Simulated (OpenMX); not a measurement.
# SiC (Moissanite 3C) under changes of volume

One of the cells (10.346 Å³/atom); the others are scaled copies at fixed shape and fractional positions:

```xyz
2
Lattice="0.0000 2.1790 2.1790 2.1790 0.0000 2.1790 2.1790 2.1790 0.0000" Properties=species:S:1:pos:R:3 pbc="T T T"
Si    0.0000    0.0000    0.0000
C     3.2685    3.2685    3.2685
```

| Property | Result |
| --- | --- |
| Program | OpenMX 3.8.5 |
| Functional | PBE |
| Potentials or basis | OpenMX 2013 PBE set, Si7.0-s2p1d1, C6.0-s2p2, fixed grid of 27 × 27 × 27 points |
| k mesh | 11 × 11 × 11 |
| Occupations | fermi-dirac, width 0.05 eV |
| Spin | no spin polarisation |

| volume (Å³/atom) | energy over the lowest point (meV/atom) | gap on the mesh (eV) |
| --- | --- | --- |
| 9.725 | ? | ? |
| 9.932 | 27.23 | 1.54 |
| 10.139 | 11.84 | 1.57 |
| 10.346 | 2.96 | 1.59 |
| 10.553 | 0.00 | 1.61 |
| 10.760 | 2.39 | 1.63 |
| 10.967 | 9.67 | 1.65 |

Question: What does the run at 9.725 Å³/atom give?

Answer: Energy over the lowest point 49.80 meV/atom; gap on the mesh 1.52 eV.

Worked out: A Birch-Murnaghan fit of order 3 (a polynomial in V^(-2/3)) to the other rows has its minimum at 10.56 Å³/atom with B0 = V·E''(V) = 211 GPa and B' = 3.9. It gives 49.80 meV/atom at 9.725 Å³/atom, against the run's 49.80. A straight line through the other rows of the gap, of slope 1.08 eV per unit of ln V, extrapolates to 1.52 eV, against the run's 1.52.

Energies are extrapolated to zero smearing.

Caveats: an odd mesh through Γ misses points on the zone boundary, where band edges often lie; the basis of atomic orbitals isn't converged, which shifts pressures, moduli and gaps.

Cost: 7 timed runs behind this (PBE single point; inputs of 2 atoms) took 75 to 96 s of wall time each (median 83 s), on one thread of AMD EPYC 7571. Launch command: `openmx SiC.dat -nt 1 > SiC.std`. The hosts were shared with other jobs.
